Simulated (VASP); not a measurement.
# NaHF2 (R-3m) in VASP: notebook

Runs on NaHF2. Level: PBE. Tasks: density of states, electric field gradients.

Program: VASP 6.6.1. These are calculated values, not measurements. Logs are shortened: lines on timing, memory, paths and dates and some standing lists are left out, and cuts for length are marked.

### 1 Starting point

Symmetry: R-3m, No. 166, trigonal system. The conventional cell has a = 3.457 Å, b = 3.457 Å, c = 13.917 Å, α = 90.00°, β = 90.00°, γ = 120.00°. Na (site symmetry -3m) has 6 F at 2.26 Å as nearest neighbours. Around H (site symmetry -3m) lie 2 F at 1.25 Å. F (site symmetry 3m) has 1 H at 1.25 Å as nearest neighbours.

### 2 Density of states, PBE

Input file POSCAR:

```
NaHF2
1.0
    1.7284452171      0.9979183114      4.6388706988
   -1.7284452171      0.9979183114      4.6388706988
    0.0000000000     -1.9958366228      4.6388706988
Na H F
1 1 2
Direct
    0.0000000000      0.0000000000      0.0000000000
    0.5000000000      0.5000000000      0.5000000000
    0.4100000000      0.4100000000      0.4100000000
    0.5900000000      0.5900000000      0.5900000000
```

Input file INCAR.step1:

```
SYSTEM = NaHF2
PREC     = Accurate       ! precision mode
ENCUT    = 520            ! plane-wave cutoff, eV
EDIFF    = 1E-6           ! SCF threshold, eV
ISMEAR   = -1             ! smearing method
SIGMA    = 0.03           ! smearing width, eV
LREAL    = .FALSE.        ! projectors in reciprocal space
LASPH    = .TRUE.         ! aspherical terms in the spheres
NELM     = 100            ! most SCF steps
ALGO     = Fast           ! electronic algorithm
ISIF     = 2              ! what is computed and relaxed
LWAVE    = .FALSE.        ! write WAVECAR
LCHARG   = .TRUE.         ! write CHGCAR
GGA      = PE             ! functional
NBANDS   = 19             ! bands
```

Input file KPOINTS.step1:

```
regular mesh
0
G
  8 8 8
  0 0 0
```

Input file INCAR.step2:

```
SYSTEM = NaHF2
PREC     = Accurate       ! precision mode
ENCUT    = 520            ! plane-wave cutoff, eV
EDIFF    = 1E-6           ! SCF threshold, eV
ISMEAR   = -5             ! smearing method
SIGMA    = 0.03           ! smearing width, eV
LREAL    = .FALSE.        ! projectors in reciprocal space
LASPH    = .TRUE.         ! aspherical terms in the spheres
NELM     = 100            ! most SCF steps
ALGO     = Fast           ! electronic algorithm
ISIF     = 2              ! what is computed and relaxed
LWAVE    = .FALSE.        ! write WAVECAR
LCHARG   = .FALSE.        ! write CHGCAR
GGA      = PE             ! functional
LORBIT   = 11             ! projections on sites
NBANDS   = 19             ! bands
NEDOS    = 2001           ! points of the DOS
ICHARG   = 11             ! starting density
```

Input file KPOINTS.step2:

```
regular mesh
0
G
  12 12 12
  0 0 0
```

Potentials or basis: VASP PAW PBE potentials, release 64 (Na_pv, H, F).

The run is started by

```console
$ cat potpaw_PBE.64/Na_pv/POTCAR potpaw_PBE.64/H/POTCAR potpaw_PBE.64/F/POTCAR > POTCAR
$ cp INCAR.step1 INCAR
$ cp KPOINTS.step1 KPOINTS
$ mpirun -np 1 vasp_std > vasp.out
$ cp INCAR.step2 INCAR
$ cp KPOINTS.step2 KPOINTS
$ mpirun -np 1 vasp_std > vasp.out
```

OUTCAR:

```text
SYSTEM = NaHF2
   PREC = Accurate
   ENCUT = 520
   EDIFF = 1E-6
   ISMEAR = -5
   LREAL = .FALSE.
   LASPH = .TRUE.
   NELM = 100
   ISIF = 2
   GGA = PE
   LORBIT = 11
   ICHARG = 11

 ion  position               nearest neighbor table
   1  0.000  0.000  0.000-   4 2.26   4 2.26   3 2.26   3 2.26   4 2.26   3 2.26
   2  0.500  0.500  0.500-   3 1.25   4 1.25
   3  0.410  0.410  0.410-   2 1.25   1 2.26   1 2.26   1 2.26
   4  0.590  0.590  0.590-   2 1.25   1 2.26   1 2.26   1 2.26

  LATTYP: Found a trigonal (rhomboedric) cell.
 ALAT       =     5.0499985332
 COS(alpha) =     0.7657073146

  Lattice vectors:

 A1 = (   1.7284452171,   0.9979183114,   4.6388706988)
 A2 = (  -1.7284452171,   0.9979183114,   4.6388706988)
 A3 = (   0.0000000000,  -1.9958366228,   4.6388706988)

Analysis of symmetry for initial positions (statically):
=====================================================================
 Subroutine PRICEL returns:
 Original cell was already a primitive cell.

 Routine SETGRP: Setting up the symmetry group for a
 trigonal (rhombohedral) supercell.

 Subroutine GETGRP returns: Found 12 space group operations
 (whereof 12 operations were pure point group operations)
 out of a pool of 12 trial point group operations.

The static configuration has the point symmetry D_3d.

Analysis of symmetry for dynamics (positions and initial velocities):
=====================================================================
 Subroutine PRICEL returns:
 Original cell was already a primitive cell.

 Routine SETGRP: Setting up the symmetry group for a
 trigonal (rhombohedral) supercell.

 Subroutine GETGRP returns: Found 12 space group operations
 (whereof 12 operations were pure point group operations)
 out of a pool of 12 trial point group operations.

The dynamic configuration has the point symmetry D_3d.

 Subroutine INISYM returns: Found 12 space group operations
 (whereof 12 operations are pure point group operations),
 and found     1 'primitive' translations

----------------------------------------------------------------------------------------

                                     Primitive cell

  volume of cell :      48.0081

  direct lattice vectors                    reciprocal lattice vectors
     1.728445217  0.997918311  4.638870699     0.289277320  0.167014339  0.071856569
    -1.728445217  0.997918311  4.638870699    -0.289277320  0.167014339  0.071856569
     0.000000000 -1.995836623  4.638870699     0.000000000 -0.334028677  0.071856569

  length of vectors
     5.049998533  5.049998533  5.049998533     0.341670197  0.341670197  0.341670197

  position of ions in fractional coordinates (direct lattice)
     0.000000000  0.000000000  0.000000000
     0.500000000  0.500000000  0.500000000
     0.410000000  0.410000000  0.410000000
     0.590000000  0.590000000  0.590000000

  ion indices of the primitive-cell ions
   primitive index   ion index
                 1           1
                 2           2
                 3           3
                 4           4

----------------------------------------------------------------------------------------

 KPOINTS: regular mesh

Automatic generation of k-mesh.
 Grid dimensions read from file:
 generate k-points for:   12   12   12

 Generating k-lattice:

  Cartesian coordinates                     Fractional coordinates (reciprocal lattice)
     0.024106443  0.013917862  0.005988047     0.083333333 -0.000000000  0.000000000
    -0.024106443  0.013917862  0.005988047    -0.000000000  0.083333333  0.000000000
     0.000000000 -0.027835723  0.005988047     0.000000000  0.000000000  0.083333333

  Length of vectors
     0.028472516  0.028472516  0.028472516

  Shift w.r.t. Gamma in fractional coordinates (k-lattice)
     0.000000000  0.000000000  0.000000000

 TETIRR: Found    864 inequivalent tetrahedra from    10368

 Subroutine IBZKPT returns following result:
 ===========================================

 Found    189 irreducible k-points:

 Following reciprocal coordinates:
            Coordinates               Weight
  0.000000  0.000000  0.000000      1.000000
  0.083333  0.000000  0.000000      6.000000
  0.166667  0.000000  0.000000      6.000000
  0.250000  0.000000 -0.000000      6.000000
  0.333333 -0.000000  0.000000      6.000000
  0.416667  0.000000 -0.000000      6.000000
[... 16 lines left out ...]
  0.500000  0.166667  0.000000     12.000000
 -0.416667  0.166667  0.000000     12.000000
 [... further k-points ...]
   k-points           NKPTS =    189   k-points in BZ     NKDIM =    189   number of bands    NBANDS=     19
   number of dos      NEDOS =   2001   number of ions     NIONS =      4
   total plane-waves  NPLWV =  64000
   dimension x,y,z NGX =    40 NGY =   40 NGZ =   40
   dimension x,y,z NGXF=    80 NGYF=   80 NGZF=   80
   ions per type =               1   1   2
   NGX,Y,Z   is equivalent  to a cutoff of  13.17, 13.17, 13.17 a.u.
   NGXF,Y,Z  is equivalent  to a cutoff of  26.34, 26.34, 26.34 a.u.
 SYSTEM =  NaHF2
   PREC   = accura    normal or accurate (medium, high low for compatibility)
   ISTART =      0    job   : 0-new  1-cont  2-samecut
   ICHARG =     11    charge: 1-file 2-atom 10-const
   ISPIN  =      1    spin polarized calculation?
   LNONCOLLINEAR =      F non collinear calculations
   LSORBIT =      F    spin-orbit coupling
   LASPH  =      T    aspherical Exc in radial PAW
   ENCUT  =  520.0 eV  38.22 Ry    6.18 a.u.   9.39  9.39  9.39*2*pi/ulx,y,z
   NELM   =    100;   NELMIN=  2; NELMDL=  0     # of ELM steps
   EDIFF  = 0.1E-05   stopping-criterion for ELM
   LREAL  =      F    real-space projection
   EDIFFG = 0.1E-04   stopping-criterion for IOM
   NSW    =      0    number of steps for IOM
   IBRION =     -1    ionic relax: 0-MD 1-quasi-New 2-CG
   NFREE  =      0    steps in history (QN), initial steepest desc. (CG)
   ISIF   =      2    stress and relaxation
   ISYM   =      2    0-nonsym 1-usesym 2-fastsym
   POTIM  = 0.5000    time-step for ionic-motion
   TEBEG  =    0.0;   TEEND  =   0.0 temperature during run
   PSTRESS=    0.0 pullay stress
   NELECT =      22.0000    total number of electrons
   NUPDOWN=      -1.0000    fix difference up-down
   EMIN   =  10.00;   EMAX   =-10.00  energy-range for DOS
   EFERMI =   0.00;   METHOD = LEGACY
   ISMEAR =    -5;   SIGMA  =   0.03  broadening in eV -4-tet -1-fermi 0-gaus
   EFERMI_NEDOS =   21; number of points for ismear=-14 and -15
   IALGO  =     68    algorithm
   IMIX   =      4    mixing-type and parameters
     AMIX     =   0.40;   BMIX     =  1.00
     AMIX_MAG =   1.60;   BMIX_MAG =  1.00
  volume/ion in A,a.u.               =      12.00        80.99
  Fermi-wavevector in a.u.,A,eV,Ry     =   1.262150  2.385118 21.674393  1.593023
  Thomas-Fermi vector in A             =   2.395573
   LORBIT       =     11    0 simple, 1 ext, 2 COOP (PROOUT), +10 PAW based schemes
   GGA     = PE    functional components
   LHFCALC =     F    Hartree Fock is set to
   AEXX    =    0.0000 exact exchange contribution
   IVDW    =     0    specifies the selected vdW correction
   LEPSILON=     F    determine dielectric tensor
   LRPA    =     F    only Hartree local field effects (RPA)
 non-spin polarized calculation
 RMM-DIIS sequential band-by-band and
 Fermi weights with tetrahedron method with Bloechl corrections
  energy-cutoff  :      520.00
  volume of cell :       48.01
 maximum number of plane-waves:      1318
 NGX is ok and might be reduce to    40

 number of electron      21.9999997 magnetization

 Free energy of the ion-electron system (eV)
  ---------------------------------------------------
  ext. energy  EPLUGINS =         0.00000000
  ---------------------------------------------------
  free energy    TOTEN  =       -17.07192645 eV

  energy without entropy =      -17.07192645  energy(sigma->0) =      -17.07192645

 E-fermi :  -3.9241     XC(G=0):  -8.0942

 val. band max:       -3.9387646453   @ k =   0.5000   0.5000   0.5000
 cond. band min:       2.7154709108   @ k =   0.0000   0.0000   0.0000
 fundamental gap:      6.6542355562
 Fermi energy:        -3.9241315034

 k-point     1 :       0.0000    0.0000    0.0000
  band No.  band energies     occupation
      1     -23.9626      2.00000
      2     -23.3319      2.00000
      3     -22.0927      2.00000
      4     -22.0927      2.00000
      5     -21.9034      2.00000
      6      -8.3221      2.00000
[... 11 lines left out ...]
     18      17.3492      0.00000
     19      17.3497      0.00000

 k-point     2 :       0.0833    0.0000    0.0000
  band No.  band energies     occupation
      1     -23.9675      2.00000
      2     -23.3208      2.00000
      3     -22.0941      2.00000
      4     -22.0824      2.00000
      5     -21.9166      2.00000
      6      -8.2966      2.00000
[... 11 lines left out ...]
     18      16.7438      0.00000
     19      17.2335      0.00000

 k-point     3 :       0.1667    0.0000    0.0000
  band No.  band energies     occupation
      1     -23.9799      2.00000
      2     -23.2892      2.00000
      3     -22.0978      2.00000
      4     -22.0563      2.00000
      5     -21.9516      2.00000
      6      -8.2262      2.00000
[... 11 lines left out ...]
     18      15.6042      0.00000
     19      16.9988      0.00000

 k-point     4 :       0.2500    0.0000   -0.0000
  band No.  band energies     occupation
      1     -23.9962      2.00000
      2     -23.2424      2.00000
      3     -22.1028      2.00000
      4     -22.0445      2.00000
      5     -21.9794      2.00000
      6      -8.1276      2.00000
[... 11 lines left out ...]
     18      15.1664      0.00000
     19      16.8220      0.00000

 k-point     5 :       0.3333   -0.0000    0.0000
  band No.  band energies     occupation
      1     -24.0115      2.00000
      2     -23.1911      2.00000
      3     -22.1079      2.00000
      4     -22.0891      2.00000
      5     -21.9561      2.00000
      6      -8.0258      2.00000
[... 11 lines left out ...]
     18      15.0247      0.00000
     19      16.7299      0.00000
[... 334 lines left out ...]
      2     -23.2829      2.00000
      3     -22.1201      2.00000
      4     -22.0281      2.00000
      5     -21.9699      2.00000
      6      -8.0187      2.00000
[... 11 lines left out ...]
     18      15.5579      0.00000
     19      16.2880      0.00000

 k-point    22 :       0.4167    0.1667    0.0000
  band No.  band energies     occupation
      1     -23.9663      2.00000
      2     -23.2595      2.00000
      3     -22.1361      2.00000
      4     -22.0308      2.00000
      5     -21.9615      2.00000
      6      -7.9368      2.00000
[... 11 lines left out ...]
     18      14.9908      0.00000
     19      16.5907      0.00000

 k-point    23 :       0.5000    0.1667    0.0000
  band No.  band energies     occupation
      1     -23.9722      2.00000
      2     -23.2374      2.00000
      3     -22.1478      2.00000
      4     -22.0443      2.00000
      5     -21.9451      2.00000
      6      -7.8879      2.00000
[... 11 lines left out ...]
     18      14.9344      0.00000
     19      16.5262      0.00000

 k-point    24 :      -0.4167    0.1667    0.0000
  band No.  band energies     occupation
      1     -23.9794      2.00000
      2     -23.2222      2.00000
      3     -22.1521      2.00000
      4     -22.0503      2.00000
      5     -21.9390      2.00000
      6      -7.8873      2.00000
[... 11 lines left out ...]
     18      15.0024      0.00000
     19      16.1832      0.00000

 [... further k-points ...]

------------------------ aborting loop because EDIFF is reached ----------------------------------------

  FORCE on cell =-STRESS in cart. coord.  units (eV):
  Direction    XX          YY          ZZ          XY          YZ          ZX
  --------------------------------------------------------------------------------------
  -------------------------------------------------------------------------------------
  Total        0.8709436      0.8709436     -4.0242061      0.0000000      0.0000000      0.0000000
  in kB       29.0660828     29.0660828   -134.3002037      0.0000000      0.0000000      0.0000000
  external PRESSURE =     -25.3893460 kB  Pullay stress =       0.0000000 kB

 VOLUME and BASIS-vectors are now :
 -----------------------------------------------------------------------------
  energy-cutoff  :      520.00
  volume of cell :       48.01
      direct lattice vectors                 reciprocal lattice vectors
     1.728445217  0.997918311  4.638870699     0.289277320  0.167014339  0.071856569
    -1.728445217  0.997918311  4.638870699    -0.289277320  0.167014339  0.071856569
     0.000000000 -1.995836623  4.638870699     0.000000000 -0.334028677  0.071856569

 POSITION                                       TOTAL-FORCE (eV/Angst)
 -----------------------------------------------------------------------------------
      0.00000      0.00000      0.00000        -0.000000     -0.000000      0.000000
      0.00000      0.00000      6.95831         0.000000     -0.000000      0.000000
      0.00000      0.00000      5.70581        -0.000000     -0.000000      2.311202
      0.00000      0.00000      8.21080        -0.000000      0.000000     -2.311202
 -----------------------------------------------------------------------------------
    total drift:                                0.000000      0.000000     -0.000000

  FREE ENERGIE OF THE ION-ELECTRON SYSTEM (eV)
  ---------------------------------------------------
  free  energy   TOTEN  =       -17.0719264525 eV

  energy  without entropy=      -17.0719264525  energy(sigma->0) =      -17.07192645

 total charge

# of ion       s       p       d       tot
------------------------------------------
    1        0.047   5.995   0.000   6.042
    2        0.381   0.070   0.000   0.451
    3        1.733   4.372   0.000   6.105
    4        1.733   4.372   0.000   6.105
--------------------------------------------------
tot          3.894  14.810   0.000  18.703
```

Run time: 3.4 min. Hardware: 1 thread of Intel Xeon 6975P-C (Granite Rapids), shared host; peak memory 0.32 GiB.

Results:

- Valence electrons inside the program's atomic spheres: Na 6.04; H 0.45; F 6.11

States per cell in windows of 0.5 eV (zero at the valence-band top; states under -8 eV left out):
```csv
from (eV),total,F3_p,F4_p,H2_s,Na1_p,Na1_s,H2_p
-8.0,0.00,0.00,0.00,0.00,0.00,0.00,0.00
-7.5,0.00,0.00,0.00,0.00,0.00,0.00,0.00
-7.0,0.00,0.00,0.00,0.00,0.00,0.00,0.00
-6.5,0.00,0.00,0.00,0.00,0.00,0.00,0.00
-6.0,0.00,0.00,0.00,0.00,0.00,0.00,0.00
-5.5,0.00,0.00,0.00,0.00,0.00,0.00,0.00
-5.0,0.00,0.00,0.00,0.00,0.00,0.00,0.00
-4.5,0.59,0.17,0.17,0.09,0.00,0.00,0.00
-4.0,1.43,0.41,0.41,0.22,0.01,0.00,0.00
-3.5,0.00,0.00,0.00,0.00,0.00,0.00,0.00
-3.0,0.00,0.00,0.00,0.00,0.00,0.00,0.00
-2.5,0.00,0.00,0.00,0.00,0.00,0.00,0.00
-2.0,0.03,0.01,0.01,0.00,0.00,0.00,0.00
-1.5,1.74,0.61,0.61,0.00,0.01,0.02,0.01
-1.0,3.62,1.35,1.35,0.00,0.03,0.01,0.02
-0.5,4.63,1.83,1.83,0.00,0.02,0.00,0.03
0.0,0.00,0.00,0.00,0.00,0.00,0.00,0.00
0.5,0.00,0.00,0.00,0.00,0.00,0.00,0.00
1.0,0.00,0.00,0.00,0.00,0.00,0.00,0.00
1.5,0.00,0.00,0.00,0.00,0.00,0.00,0.00
2.0,0.00,0.00,0.00,0.00,0.00,0.00,0.00
2.5,0.00,0.00,0.00,0.00,0.00,0.00,0.00
3.0,0.00,0.00,0.00,0.00,0.00,0.00,0.00
3.5,0.00,0.00,0.00,0.00,0.00,0.00,0.00
4.0,0.00,0.00,0.00,0.00,0.00,0.00,0.00
4.5,0.00,0.00,0.00,0.00,0.00,0.00,0.00
5.0,0.00,0.00,0.00,0.00,0.00,0.00,0.00
5.5,0.00,0.00,0.00,0.00,0.00,0.00,0.00
6.0,0.00,0.00,0.00,0.00,0.00,0.00,0.00
6.5,0.02,0.00,0.00,0.00,0.00,0.00,0.00
7.0,0.07,0.00,0.00,0.00,0.00,0.01,0.00
7.5,0.12,0.01,0.01,0.00,0.00,0.01,0.00
```

(Part 1 of 2 ends here.)
